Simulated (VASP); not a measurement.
Input of a VASP 6.6.1 run:

INCAR

```
PREC = Accurate
ENCUT = 520
EDIFF = 1E-6
ISMEAR = 0
SIGMA = 0.02
LREAL = F
LASPH = T
NELM = 100
ALGO = Fast
ISIF = 2
LWAVE = F
LCHARG = F
GGA = PE
NBANDS = 16
```

File KPOINTS:

```
regular mesh
0
Gamma
  9 9 4
```

POSCAR

```
AlP
1.0
    3.8876750221      0.0000000000      0.0000000000
   -1.9438375111      3.3668253308      0.0000000000
    0.0000000000      0.0000000000      6.3807248745
Al P
2 2
Direct
    0.3333333333      0.6666666667      0.0000436911
    0.6666666667      0.3333333333      0.5000436911
    0.3333333333      0.6666666667      0.3749563089
    0.6666666667      0.3333333333      0.8749563089
```

Potentials or basis: VASP PAW PBE potentials, release 64 (Al, P).

Command:

```console
$ cat potpaw_PBE.64/Al/POTCAR potpaw_PBE.64/P/POTCAR > POTCAR
$ mpirun -np 1 vasp_std > vasp.out
```

**Question.** What does it give for the pressure?

**Answer.** -0.1 GPa.

**Question.** Predict the band gap on the k mesh.

**Answer.** 2.00 eV, indirect (least direct gap 2.35 eV).

Caveat: an odd mesh through Γ misses points on the zone boundary, where band edges often lie. A hybrid or GW would open this gap; PBE tends to underestimate it.

Timing: the PBE single point behind this (4 atoms in its input) took 23 s of wall time on one MPI rank of Intel Xeon 6975P-C (Granite Rapids). The host was shared, so the time is rough.
